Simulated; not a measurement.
Set up this calculation, as the native input.

```
Task                : single point
Functional          : PBE
Potentials or basis : all-electron LAPW, scalar-relativistic
Cutoff              : 528 eV (chosen from the basis error)
Basis error allowed : 0.001 eV/atom
k mesh              : 9 × 9 × 4
Occupations         : fermi-dirac, width 0.05 eV
Spin                : no spin polarisation
```

ZnO:

```
CELL_PARAMETERS angstrom
3.28797 0.00000 0.00000
-1.64398 2.84746 0.00000
0.00000 0.00000 7.13044
ATOMIC_POSITIONS crystal
Zn 0.97821 0.98413 0.24926
Zn 0.00506 0.00443 0.74880
O 0.65885 0.32657 0.75104
O 0.34959 0.66747 0.25571
```

The cell comes from a database or a generator and needn't be the stable form of this composition.

The cell isn't the ideal one: atoms moved at random, drawn with an rms of 0.05 Å.

The input as run:

input.yaml

```yaml
crystal:
  lattice:
    - [3.2879671587, 0.0, 0.0]
    - [-1.6439835793, 2.8474630862, 0.0]
    - [0.0, 0.0, 7.13044135]
  atoms:
    - { symbol: Zn, position: [-0.021787, -0.015867, 0.249259] }
    - { symbol: Zn, position: [0.005059, 0.004431, 0.748801] }
    - { symbol: O, position: [0.658847, 0.326572, 0.75104] }
    - { symbol: O, position: [0.349593, 0.667466, 0.255713] }
kpoints:
  mp_grid: { grid: [9, 9, 4] }
scf:
  occupations: { method: fermi_dirac, width: 0.05 }
hamiltonian:
  xc: pbe
  pseudopotentials: { kind: all_electron, lapw: { basis_error: 0.001 } }
output:
  forces: true
  stress: true
  eigenvalues: true
  populations: true
```

Potentials or basis: all-electron LAPW, scalar-relativistic.

Command:

```bash
$ dft run input.yaml --threads 2 --pin off --max-ram 6144MiB --backend cpu --events-out ev --progress --plain --runs-dir out
```

Results of the run:

| Item | Value |
| --- | --- |
| Pressure | 0.0 GPa |
| Largest force | 1.678 eV/Å |
| Band gap on the k mesh | 0.72 eV, direct |
| Loewdin charges | Zn +1.42; O -1.23 e |

Caveat: the atomic charges don't sum to the cell's charge; an odd mesh through Γ misses points on the zone boundary, where band edges often lie.

Run time: 4.9 min on 2 threads of Arm Neoverse V1, on a shared host, peak memory 1.3 GiB.
